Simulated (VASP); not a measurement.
# MgTe (P1) in VASP: convergence with empty bands

Aim: find how far empty bands must go before the results for MgTe settle, at r2SCAN. This setting moves, with any that are tied to it; all else stays.

Everything below comes from runs of VASP 6.6.1. Logs are shortened: lines on timing, memory, paths and dates and some standing lists are left out, and cuts for length are marked.

## Step 1: The cell of the first run

The typed cell holds 4 atoms: a = 4.520 Å, b = 4.520 Å, c = 7.330 Å, α = 90.00°, β = 90.00°, γ = 120.00°.

The cell isn't the ideal one: atoms moved at random, drawn with an rms of 0.02 Å.

## Step 2: With empty bands 1

Input file INCAR:

```
  PREC = Accurate
  ENCUT = 520
  EDIFF = 1E-6
  ISMEAR = 0
  SIGMA = 0.02
  LREAL = F
  LASPH = T
  NELM = 100
  ALGO = Normal
  ISIF = 2
  LWAVE = F
  LCHARG = F
  METAGGA = R2SCAN
  LMIXTAU = T
  NBANDS = 9
```

Input file KPOINTS:

```
regular mesh
0
Gamma
  5 5 3
```

Input file POSCAR:

```
MgTe
1.0
    4.5200000000      0.0000000000      0.0000000000
   -2.2600000000      3.9144348251      0.0000000000
    0.0000000000      0.0000000000      7.3300000000
Te Mg
2 2
Direct
    0.6653860000      0.3283620000      0.8874720000
    0.3294540000      0.6616840000      0.3829500000
    0.6677400000      0.3358290000      0.4968290000
    0.3349930000      0.6689440000      0.0018390000
```

Potentials or basis: VASP PAW PBE potentials, release 64 (Te, Mg).

On the command line:

```sh
$ cat potpaw_PBE.64/Te/POTCAR potpaw_PBE.64/Mg/POTCAR > POTCAR
$ mpirun -np 1 vasp_std > vasp.out
```

OUTCAR:

```text
PREC = Accurate
   ENCUT = 520
   EDIFF = 1E-6
   ISMEAR = 0
   LREAL = F
   LASPH = T
   NELM = 100
   ISIF = 2
   METAGGA = R2SCAN

 Found     38 irreducible k-points:

 Following reciprocal coordinates:
            Coordinates               Weight
  0.000000  0.000000  0.000000      1.000000
  0.200000  0.000000  0.000000      2.000000
  0.000000  0.200000  0.000000      2.000000
 -0.200000  0.200000  0.000000      2.000000
  0.400000 -0.000000  0.000000      2.000000
  0.000000  0.400000  0.000000      2.000000
   k-points           NKPTS =     38   k-points in BZ     NKDIM =     38   number of bands    NBANDS=      9
   number of dos      NEDOS =    301   number of ions     NIONS =      4
   total plane-waves  NPLWV =  72576
   dimension x,y,z NGX =    36 NGY =   36 NGZ =   56
   dimension x,y,z NGXF=    72 NGYF=   72 NGZF=  112
   ions per type =               2   2
   NGX,Y,Z   is equivalent  to a cutoff of  13.24, 13.24, 12.70 a.u.
   NGXF,Y,Z  is equivalent  to a cutoff of  26.48, 26.48, 25.40 a.u.
 SYSTEM =  unknown system
   PREC   = accura    normal or accurate (medium, high low for compatibility)
   ISTART =      0    job   : 0-new  1-cont  2-samecut
   ICHARG =      2    charge: 1-file 2-atom 10-const
   ISPIN  =      1    spin polarized calculation?
   LNONCOLLINEAR =      F non collinear calculations
   LSORBIT =      F    spin-orbit coupling
   LASPH  =      T    aspherical Exc in radial PAW
   ENCUT  =  520.0 eV  38.22 Ry    6.18 a.u.   8.40  8.40 13.63*2*pi/ulx,y,z
   NELM   =    100;   NELMIN=  2; NELMDL= -5     # of ELM steps
   EDIFF  = 0.1E-05   stopping-criterion for ELM
   LREAL  =      F    real-space projection
   EDIFFG = 0.1E-04   stopping-criterion for IOM
   NSW    =      0    number of steps for IOM
   IBRION =     -1    ionic relax: 0-MD 1-quasi-New 2-CG
   NFREE  =      0    steps in history (QN), initial steepest desc. (CG)
   ISIF   =      2    stress and relaxation
   ISYM   =      2    0-nonsym 1-usesym 2-fastsym
   POTIM  = 0.5000    time-step for ionic-motion
   TEBEG  =    0.0;   TEEND  =   0.0 temperature during run
   PSTRESS=    0.0 pullay stress
   NELECT =      16.0000    total number of electrons
   NUPDOWN=      -1.0000    fix difference up-down
   EMIN   =  10.00;   EMAX   =-10.00  energy-range for DOS
   EFERMI =   0.00;   METHOD = LEGACY
   ISMEAR =     0;   SIGMA  =   0.02  broadening in eV -4-tet -1-fermi 0-gaus
   EFERMI_NEDOS =   21; number of points for ismear=-14 and -15
   IALGO  =     38    algorithm
   IMIX   =      4    mixing-type and parameters
     AMIX     =   0.40;   BMIX     =  1.00
     AMIX_MAG =   1.60;   BMIX_MAG =  1.00
  volume/ion in A,a.u.               =      32.42       218.80
  Fermi-wavevector in a.u.,A,eV,Ry     =   0.814975  1.540080  9.036777  0.664184
  Thomas-Fermi vector in A             =   1.924979
   LORBIT       =      0    0 simple, 1 ext, 2 COOP (PROOUT), +10 PAW based schemes
   METAGGA = R2SCAN    functional components
   LHFCALC =     F    Hartree Fock is set to
   AEXX    =    0.0000 exact exchange contribution
   IVDW    =     0    specifies the selected vdW correction
   LEPSILON=     F    determine dielectric tensor
   LRPA    =     F    only Hartree local field effects (RPA)
 non-spin polarized calculation
 Gauss-broadening in eV      SIGMA  =   0.02
  energy-cutoff  :      520.00
  volume of cell :      129.69
 maximum number of plane-waves:      3555
 NGX is ok and might be reduce to    36
   NGX = 17   NGY = 17   NGZ = 27

 number of electron      16.0000000 magnetization

 Free energy of the ion-electron system (eV)
  ---------------------------------------------------
  ext. energy  EPLUGINS =         0.00000000
  ---------------------------------------------------
  free energy    TOTEN  =       -63.30293960 eV

  energy without entropy =      -63.30293960  energy(sigma->0) =      -63.30293960

 E-fermi :   2.1851     XC(G=0):  -8.3353

 val. band max:        2.0595999422   @ k =   0.0000   0.0000   0.0000
 cond. band min:       5.2979714963   @ k =   0.0000   0.0000   0.0000
 fundamental gap:      3.2383715540
 Fermi energy:         2.1851096520

 k-point     1 :       0.0000    0.0000    0.0000
  band No.  band energies     occupation
      1      -8.7383      2.00000
      2      -8.0368      2.00000
      3      -1.3999      2.00000
      4       1.3580      2.00000
      5       1.3765      2.00000
      6       1.8837      2.00000
      7       1.8955      2.00000
      8       2.0596      2.00000
      9       5.2980      0.00000

 k-point     2 :       0.2000    0.0000    0.0000
  band No.  band energies     occupation
      1      -8.5515      2.00000
      2      -7.9359      2.00000
      3      -1.1349      2.00000
      4       0.2264      2.00000
      5       0.7077      2.00000
      6       1.0509      2.00000
      7       1.7334      2.00000
      8       1.8497      2.00000
      9       6.2173      0.00000

 k-point     3 :       0.0000    0.2000    0.0000
  band No.  band energies     occupation
      1      -8.5519      2.00000
      2      -7.9356      2.00000
      3      -1.1355      2.00000
      4       0.2367      2.00000
      5       0.7071      2.00000
      6       1.0380      2.00000
      7       1.7380      2.00000
      8       1.8497      2.00000
      9       6.2076      0.00000

 k-point     4 :      -0.2000    0.2000    0.0000
  band No.  band energies     occupation
      1      -8.5520      2.00000
      2      -7.9355      2.00000
      3      -1.1359      2.00000
      4       0.2314      2.00000
      5       0.7149      2.00000
      6       1.0425      2.00000
      7       1.7291      2.00000
      8       1.8533      2.00000
      9       6.2123      0.00000

 k-point     5 :       0.4000   -0.0000    0.0000
  band No.  band energies     occupation
      1      -8.1601      2.00000
      2      -7.8087      2.00000
      3      -1.1500      2.00000
      4      -0.6339      2.00000
      5      -0.2416      2.00000
      6       0.6496      2.00000
      7       1.1860      2.00000
      8       1.4692      2.00000
      9       5.6166      0.00000

 k-point     6 :       0.0000    0.4000    0.0000
  band No.  band energies     occupation
      1      -8.1625      2.00000
      2      -7.8066      2.00000
      3      -1.1477      2.00000
      4      -0.6251      2.00000
      5      -0.2490      2.00000
      6       0.6409      2.00000
      7       1.1952      2.00000
      8       1.4689      2.00000
      9       5.6123      0.00000

 [... further k-points ...]

------------------------ aborting loop because EDIFF is reached ----------------------------------------

  FORCE on cell =-STRESS in cart. coord.  units (eV):
  Direction    XX          YY          ZZ          XY          YZ          ZX
  --------------------------------------------------------------------------------------
  -------------------------------------------------------------------------------------
  Total        1.7783364      1.7760899      0.6037568      0.0606587     -0.2109838     -0.0123141
  in kB       21.9691388     21.9413857      7.4586658      0.7493634     -2.6064431     -0.1521251
  external PRESSURE =      17.1230635 kB  Pullay stress =       0.0000000 kB

 VOLUME and BASIS-vectors are now :
 -----------------------------------------------------------------------------
  energy-cutoff  :      520.00
  volume of cell :      129.69
      direct lattice vectors                 reciprocal lattice vectors
     4.520000000  0.000000000  0.000000000     0.221238938  0.127732360  0.000000000
    -2.260000000  3.914434825  0.000000000     0.000000000  0.255464721  0.000000000
     0.000000000  0.000000000  7.330000000     0.000000000  0.000000000  0.136425648

 POSITION                                       TOTAL-FORCE (eV/Angst)
 -----------------------------------------------------------------------------------
      2.26545      1.28535      6.50517        -0.018427      0.158544     -0.400409
     -0.00627      2.59012      2.80702         0.034242      0.151358     -0.121748
      2.25921      1.31458      3.64176        -0.029387     -0.153423      0.388197
      0.00235      2.61854      0.01348         0.013572     -0.156479      0.133960
 -----------------------------------------------------------------------------------
    total drift:                                0.000007      0.000255      0.002947

  FREE ENERGIE OF THE ION-ELECTRON SYSTEM (eV)
  ---------------------------------------------------
  free  energy   TOTEN  =       -63.3029396017 eV

  energy  without entropy=      -63.3029396017  energy(sigma->0) =      -63.30293960
```

OSZICAR:

```text
N       E                     dE             d eps       ncg     rms          rms(c)
DAV:   1     0.188426324055E+02    0.18843E+02   -0.57833E+03   684   0.141E+03
DAV:   2    -0.615606046178E+02   -0.80403E+02   -0.77996E+02  1170   0.168E+02
DAV:   3    -0.654075205764E+02   -0.38469E+01   -0.38427E+01   742   0.502E+01
DAV:   4    -0.654750786350E+02   -0.67558E-01   -0.67525E-01   766   0.822E+00
[... 11 lines left out ...]
DAV:  16    -0.633028997787E+02   -0.13923E-05   -0.33605E-06   578   0.252E-02    0.523E-02
DAV:  17    -0.633028969357E+02    0.28431E-05   -0.88546E-06   731   0.328E-02    0.379E-02
DAV:  18    -0.633029321177E+02   -0.35182E-04   -0.58091E-05   690   0.113E-01    0.155E-02
DAV:  19    -0.633029400938E+02   -0.79761E-05   -0.68298E-06   694   0.441E-02    0.130E-02
DAV:  20    -0.633029396017E+02    0.49215E-06   -0.41919E-07   397   0.116E-02
   1 F= -.63302940E+02 E0= -.63302940E+02  d E =-.118613E-20
```

stdout:

```text
POSCAR found type information on POSCAR TeMg
 POSCAR found :  2 types and       4 ions
 scaLAPACK will be used
 -----------------------------------------------------------------------------
|                                                                             |
|                                                                             |
|     You enforced a specific xc type in the INCAR file but a different       |
|     I HOPE YOU KNOW WHAT YOU ARE DOING!                                     |
|                                                                             |
 -----------------------------------------------------------------------------

 LDA part: xc-table for (None), standard interpolation
 POSCAR, INCAR and KPOINTS ok, starting setup
 FFT: planning ... GRIDC
 FFT: planning ... GRID_SOFT
 FFT: planning ... GRID
 WAVECAR not read
 entering main loop
```

Run time: 8.9 min. Hardware: 1 thread of AMD EPYC 7R43 (Zen 3), shared host; peak memory 0.23 GiB.

Results:

| Property | Result |
| --- | --- |
| Free energy | -63.3029 eV |
| Pressure | 1.7 GPa |
| Largest force | 0.431 eV/Å |
| Band gap on the k mesh | 3.24 eV, direct |

## Step 3: With empty bands 2

Changes to INCAR since step 2:

```diff
@@ -14,2 +14,2 @@
   LMIXTAU = T
-  NBANDS = 9
+  NBANDS = 10
```

KPOINTS is that of step 2.

POSCAR is that of step 2.

Potentials or basis: VASP PAW PBE potentials, release 64 (Te, Mg).

On the command line:

```sh
$ cat potpaw_PBE.64/Te/POTCAR potpaw_PBE.64/Mg/POTCAR > POTCAR
$ mpirun -np 1 vasp_std > vasp.out
```

It took 11 min on 1 thread of AMD EPYC 7R43 (Zen 3), shared host; peak memory 0.24 GiB.

Results:

| Property | Result |
| --- | --- |
| Free energy | -63.3029 eV |
| Pressure | 1.7 GPa |
| Largest force | 0.431 eV/Å |
| Band gap on the k mesh | 3.24 eV, direct |

## Step 4: With empty bands 3

Changes to INCAR since step 3:

```diff
@@ -14,2 +14,2 @@
   LMIXTAU = T
-  NBANDS = 10
+  NBANDS = 11
```

KPOINTS is that of step 3.

POSCAR is that of step 3.

On the command line:

```sh
$ cat potpaw_PBE.64/Te/POTCAR potpaw_PBE.64/Mg/POTCAR > POTCAR
$ mpirun -np 1 vasp_std > vasp.out
```

Wall time 12 min (1 thread of AMD EPYC 7R43 (Zen 3), shared host); peak memory 0.24 GiB.

What came out:

```
Free energy            : -63.3029 eV
Pressure               : 1.7 GPa
Largest force          : 0.431 eV/Å
Band gap on the k mesh : 3.24 eV, direct
```

## Step 5: With empty bands 4

Changes to INCAR since step 4:

```diff
@@ -14,2 +14,2 @@
   LMIXTAU = T
-  NBANDS = 11
+  NBANDS = 12
```

KPOINTS is that of step 4.

POSCAR is that of step 4.

On the command line:

```sh
$ cat potpaw_PBE.64/Te/POTCAR potpaw_PBE.64/Mg/POTCAR > POTCAR
$ mpirun -np 1 vasp_std > vasp.out
```

It took 9.5 min on 1 thread of AMD EPYC 7R43 (Zen 3), shared host; peak memory 0.25 GiB.

Results:

```
Free energy            : -63.3029 eV
Pressure               : 1.7 GPa
Largest force          : 0.431 eV/Å
Band gap on the k mesh : 3.24 eV, direct
```

## Step 6: With empty bands 6

Changes to INCAR since step 5:

```diff
@@ -14,2 +14,2 @@
   LMIXTAU = T
-  NBANDS = 12
+  NBANDS = 14
```

KPOINTS is that of step 5.

POSCAR is that of step 5.

Potentials or basis: VASP PAW PBE potentials, release 64 (Te, Mg).

On the command line:

```sh
$ cat potpaw_PBE.64/Te/POTCAR potpaw_PBE.64/Mg/POTCAR > POTCAR
$ mpirun -np 1 vasp_std > vasp.out
```

It took 9.9 min on 1 thread of AMD EPYC 7R43 (Zen 3), shared host; peak memory 0.26 GiB.

Results:

```yaml
Free_energy: -63.3029 eV
Pressure: 1.7 GPa
Largest_force: 0.431 eV/Å
Band_gap_on_the_k_mesh: 3.24 eV, direct
```

## Step 7: With empty bands 10

Changes to INCAR since step 6:

```diff
@@ -14,2 +14,2 @@
   LMIXTAU = T
-  NBANDS = 14
+  NBANDS = 18
```

KPOINTS is that of step 6.

POSCAR is that of step 6.

On the command line:

```sh
$ cat potpaw_PBE.64/Te/POTCAR potpaw_PBE.64/Mg/POTCAR > POTCAR
$ mpirun -np 1 vasp_std > vasp.out
```

Wall time 16 min (1 thread of AMD EPYC 7R43 (Zen 3), shared host); peak memory 0.26 GiB.

Results:

```
Free energy            : -63.3029 eV
Pressure               : 1.7 GPa
Largest force          : 0.431 eV/Å
Band gap on the k mesh : 3.24 eV, direct
```

## Step 8: Result

| empty bands | energy less the tightest run, at zero smearing (meV/atom) | SCF cycles | CPU time (s) | peak memory (GiB) |
| --- | --- | --- | --- | --- |
| 1 | 0.00 | 20 | 520 | 0.23 |
| 2 | 0.00 | 22 | 620 | 0.24 |
| 3 | 0.00 | 22 | 690 | 0.24 |
| 4 | 0.00 | 23 | 560 | 0.25 |
| 6 | 0.01 | 19 | 590 | 0.26 |
| 10 | 0.00 | 26 | 930 | 0.26 |

Against the tightest run, the energy stays within 1 meV/atom from 1 on. The tightest run that finished is the yardstick and may itself not be fully converged.

Caveats: the PAW data sets were made with another functional, which shifts forces and pressure a little; spin-orbit coupling is left out, which moves the levels of the heavy elements; an odd mesh through Γ misses points on the zone boundary, where band edges often lie.
